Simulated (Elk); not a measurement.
Deep levels in SmSb

```xyz
2
Lattice="0.0000 3.1340 3.1340 3.1340 0.0000 3.1340 3.1340 3.1340 0.0000" Properties=species:S:1:pos:R:3 pbc="T T T"
Sm    3.1340    3.1340    3.1340
Sb    0.0000    0.0000    0.0000
```

Atoms are numbered in the order listed.

The cell comes from COD entry 1539419, which wasn't checked; take it as a given geometry.

Where the f shell is localised, expect the real compound to differ from this run without U.

Runs of this kind can end on a higher state of the open shell or of the magnetic order, so this needn't be the ground state of the method.

Theory: DFT, PBE, all-electron APW+lo, Dirac cores, scalar-relativistic bands (Elk 11.2.3 with local patches).

Sampling and basis: a Γ-centred 9×9×9 k mesh, Fermi–Dirac smearing of 0.0544 eV, R·Kmax = 8 on the mean sphere radius, lmax = 10, spin-polarised from start moments Sm1 up, ending with a cell moment of 5.44 μB; no run of a second program bears this one out, and levels, gaps and moments can depend on Elk's basis and start.

Levels are Kohn–Sham eigenvalues in eV below the Fermi level. Cores are solved by the Dirac equation on point nuclei, without Breit or QED terms; the bands are scalar-relativistic. These are initial-state values: measured binding energies are usually larger (except deep s levels of the heaviest atoms), while splittings and shifts carry over better.

Sm1 (sphere radius 2.80 bohr, 60.05 e inside): 1s 46630.6, 2s 7613.3, 2p1/2 7215.6, 2p3/2 6612.7, 3s 1665.70, 3p1/2 1494.68, 3p3/2 1372.61, 3d3/2 1076.24, 3d5/2 1049.74, 4s 328.22, 4p1/2 262.63, 4p3/2 235.77, 4d3/2 127.86, 4d5/2 123.05
Sb2 (sphere radius 2.60 bohr, 49.18 e inside): 1s 30279.2, 2s 4601.1, 2p1/2 4304.0, 2p3/2 4052.2, 3s 897.25, 3p1/2 775.84, 3p3/2 729.37, 3d3/2 515.07, 3d5/2 505.41, 4s 142.69, 4p1/2 101.65, 4p3/2 93.06

Question: What are the spin–orbit splittings of the core shells of Sb2?

Answer: 2p 251.8 eV, 3p 46.5 eV, 3d 9.7 eV, 4p 8.6 eV.

Timing: the Elk run behind this (2 atoms in its input) took 5.5 min on one thread of Intel Xeon Platinum 8259CL (Skylake/Cascade Lake). The command was `OMP_NUM_THREADS=1 elk`. The host was shared, so the time is rough.
